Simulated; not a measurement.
## Is this AlPd structure a true minimum?

The structure comes from a generated guess, relaxed at this level; another structure or a mixture of phases may lie lower.

The calculation used DFT PBE, scalar-relativistic, plane waves, PAW. Cutoff 420 eV; k points 18×18×18 on the computed 2-atom cell (Γ-centred); Gaussian smearing, width 0.10 eV; no spin polarisation.

The cell below (2 atoms, space group Pm-3m (No. 221)) is relaxed within its symmetry.

```cif
data_structure
_symmetry_space_group_name_H-M 'P 1'
_symmetry_Int_Tables_number 1
_cell_length_a 3.0761
_cell_length_b 3.0761
_cell_length_c 3.0761
_cell_angle_alpha 90.000
_cell_angle_beta 90.000
_cell_angle_gamma 90.000
_cell_volume 29.11
loop_
_atom_site_label
_atom_site_type_symbol
_atom_site_fract_x
_atom_site_fract_y
_atom_site_fract_z
_atom_site_occupancy
Al1 Al 0.50000 0.50000 0.50000 1
Pd1 Pd 0.00000 0.00000 0.00000 1
```

For the test a repeat of it with 4 atoms (edges 3.08, 3.08, 6.15 Å) was strained at random (σ = 1.5 % a component), the atoms were moved at random (σ = 0.10 Å), and all was relaxed again on a coarse 8×8×4 mesh (in the run’s order of axes) with 0.20 eV smearing, with no symmetry imposed.

Problem. Does it come back?

Solution. It returns, within 1 meV/atom of the unmoved cell on that mesh and with the same symmetry when read at 0.1 Å. No instability shows in this cell; modes of other wave vectors, which need another repeat, aren't tested. Another cell of AlPd relaxed alike, in P2_13 (a Materials Project cell), lies 40 meV/atom lower, so this cell isn't the stable form at this level.

Wall time of the runs, where recorded: PBE single point (4 atoms), 1.6 s; PBE cell relaxation (3 runs, 2 to 8 atoms), 12 to 50 s each. They ran on one thread of Intel Xeon 6975P-C (Granite Rapids). Launch command: `dft run input.yaml --threads 1 --pin off --max-ram 2560MiB --backend cpu --events-out ev --progress --plain --runs-dir out`. The times give a sense of scale, and aren't a controlled comparison. The hosts were shared, and the program was a development build.
